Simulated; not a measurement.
**CSO under changes of volume**

One of the cells (25.353 Å³/atom); the others are scaled copies at fixed shape and fractional positions:

```xyz
3
Lattice="3.2940 1.9018 2.0235 -3.2940 1.9018 2.0235 0.0000 -3.8036 2.0235" Properties=species:S:1:pos:R:3 pbc="T T T"
S     0.0000    0.0000    3.2842
O     0.0000    0.0000    6.0189
C     0.0000    0.0000    4.8425
```

The cell comes from a database or a generator and needn't be the stable form of this composition.

* Program: an electronic-structure code
* Functional: r2SCAN
* Potentials or basis: all-electron LAPW, scalar-relativistic
* Cutoff: 787 eV (chosen from the basis error)
* Basis error allowed: 0.002 eV/atom
* k mesh: 7 × 7 × 7
* Occupations: fermi-dirac, width 0.05 eV
* Spin: no spin polarisation

```csv
volume (Å³/atom),energy over the lowest point (meV/atom),pressure (GPa),gap on the mesh (eV),largest force (eV/Å)
23.831,5.96,2.5,5.52,1.666
24.338,0.61,0.9,5.47,1.017
24.845,0.00,-0.5,5.42,1.249
25.353,3.69,-1.8,5.37,1.622
25.860,?,?,?,?
26.367,22.38,-4.0,5.27,3.035
26.874,36.67,-5.0,5.21,3.673
```

Question: What does the run at 25.860 Å³/atom give?

Answer: Energy over the lowest point 11.28 meV/atom; pressure -3.0 GPa; gap on the mesh 5.32 eV; largest force 2.353 eV/Å.

Worked out: A Birch-Murnaghan fit of order 3 (a polynomial in V^(-2/3)) to the other rows has its minimum at 24.66 Å³/atom with B0 = V·E''(V) = 68 GPa and B' = 3.8 at fixed shape and positions, which overstates the stiffness. It gives 11.27 meV/atom at 25.860 Å³/atom, against the run's 11.28, and -dE/dV = -3.0 GPa, against -3.0. A straight line through the other rows of the gap, of slope -2.56 eV per unit of ln V, gives 5.32 eV, against the run's 5.32.

Energies are extrapolated to zero smearing.

Caveats: an odd mesh through Γ misses points on the zone boundary, where band edges often lie; forces of over 1 eV/Å show positions far from the minimum, so gaps and moduli don't describe the material at rest.

Timing: 7 timed runs behind this (r2SCAN single point; inputs of 3 atoms) took 49 to 52 s of wall time each (median 50 s), on 2 threads of Arm Neoverse V2. Launch command: `dft run input.yaml --threads 2 --pin off --max-ram 8192MiB --backend cpu --events-out ev --progress --plain --runs-dir out`. The hosts were shared, and the program was a development build.
